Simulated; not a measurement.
Runs of the program on LuAs. Symmetry: Fm-3m, No. 225, cubic system. Conventional cell: a = 5.676 Å, b = 5.676 Å, c = 5.676 Å, α = 90.00°, β = 90.00°, γ = 90.00°. Lu (site symmetry m-3m) is surrounded by 6 As at 2.84 Å. Around As (site symmetry m-3m) lie 6 Lu at 2.84 Å. The cell is a database's computed one.

```tsv
task	level	potentials or basis	spin	cell	k mesh	cutoff (eV)	smearing	gap on the mesh (eV)	pressure (GPa)	relaxed volume (Å³/atom)
single point	PBE	all-electron LAPW, scalar-relativistic	off	as given	8 × 8 × 8	244	gaussian 0.017 eV	none	0.9	-
single point	PBE	all-electron LAPW, scalar-relativistic	off	as given	8 × 8 × 8	244	gaussian 0.015 eV	none	0.9	-
relaxation of cell and atoms	RPBE	all-electron LAPW, scalar-relativistic	off	relaxed	8 × 8 × 8	-	fermi-dirac 0.05 eV	-	0.0	23.84
band structure	LDA	all-electron LAPW, relativistic spinors	SOC, no magnetisation	as given	6 × 6 × 6	245	fermi-dirac 0.05 eV	-	-5.8	-
relaxation of cell and atoms	RPBE+D4	all-electron LAPW, scalar-relativistic	off	relaxed	8 × 8 × 8	-	fermi-dirac 0.05 eV	-	0.0	(a)
single point	PBE	all-electron LAPW, scalar-relativistic	off	as given	8 × 8 × 8	244	gaussian 0.016 eV	none	0.9	-
```

Alike in all rows: basis error allowed 0.001 eV/atom.

Q: Estimate the missing entries.

A: (a) 22.51.

Caveats: the k mesh is thin for a metal, which can move the energy by tens of meV per atom (some runs).

A k mesh can miss the band edges, and rows without SOC leave out spin-orbit coupling on As, Lu.

A gap of «none» marks a metal or a gap under the smearing width.

The runs don't all hold the same shells in valence.

Wall-clock times with 2 atoms in the input: PBE single point (3 runs), 3.7 to 4.9 s each; RPBE+D4 cell relaxation, 12 s; RPBE cell relaxation, 12 s; LDA band structure with spin-orbit coupling, 30 s. They ran on one thread of AMD EPYC 9R45 (Zen 5). Launch command: `dft run input.yaml --threads 1 --pin off --max-ram 3072MiB --backend cpu --events-out ev --progress --plain --runs-dir out`. The times give a sense of scale, and aren't a controlled comparison. The hosts were shared, and the program was a development build.
